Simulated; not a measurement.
Here are 2 structures of WP₂, each relaxed with r2SCAN (a plane-wave code). No spin polarisation and no zero-point or thermal motion.

database Cmc2_1 (6 atoms):
```
CELL_PARAMETERS angstrom
1.59247 -5.58396 0.00000
1.59247 5.58396 0.00000
0.00000 0.00000 4.98923
ATOMIC_POSITIONS crystal
P 0.56915 0.43085 0.11746
P 0.43085 0.56915 0.61746
P 0.70059 0.29941 0.80043
P 0.29941 0.70059 0.30043
W 0.90665 0.09335 0.99911
W 0.09335 0.90665 0.49911
```

database C2/m (6 atoms):
```
CELL_PARAMETERS angstrom
4.24219 -1.59566 -0.00025
4.24219 1.59566 -0.00025
-3.65501 0.00000 6.51681
ATOMIC_POSITIONS crystal
P 0.13851 0.13851 0.02540
P 0.86149 0.86149 0.97460
P 0.60019 0.60019 0.40115
P 0.39981 0.39981 0.59885
W 0.84182 0.84182 0.29322
W 0.15818 0.15818 0.70678
```

(1) Which is lowest in energy with r2SCAN, and by how much?

(2) Does the order change among the functionals that relaxed these cells?

(3) What gaps does r2SCAN give on these cells?

(4) What gaps does PBE give on these cells?

Answers

(1) Among these cells the lowest with r2SCAN is database Cmc2_1 (6 atoms), 22 meV an atom below the next, database C2/m (6 atoms). Other structures, not computed here, could lie lower.

(2) Not for the lowest cell. PBE agrees on the lowest cell. PBE: database Cmc2_1 (6 atoms) 0, database C2/m (6 atoms) 14 meV an atom.

(3) database Cmc2_1 (6 atoms): none (overlap 0.57); database C2/m (6 atoms): none (overlap 0.76) (eV; d direct, i indirect).

(4) database Cmc2_1 (6 atoms): none (overlap 0.56); database C2/m (6 atoms): none (overlap 0.69) (eV; d direct, i indirect).

No spin-orbit coupling is included; it can move band edges with weight on the heavy atoms by tenths of an eV.

Overlapping bands make a metal at that level, for which these meshes are coarse; small forces, stresses and energy differences are uncertain.

Wall times with 6 atoms in the input: PBE band structure (2 runs), 2.5 to 16 s each; r2SCAN single point (2 runs), 4.4 to 19 s each; PBE relaxation (2 runs), 7 to 40 s each; r2SCAN relaxation (2 runs), 15 to 76 s each. They ran on 2 to 4 threads of AMD EPYC 7R13 (Zen 3) or Intel Xeon 6975P-C (Granite Rapids). Launch command of the longest: `dft run input.yaml --threads 2 --pin off --max-ram 29491MiB --backend cpu --events-out ev --progress --plain --runs-dir out`. Each time covers all that its run computed. The hosts were shared, so the times are rough. The program was a development build.
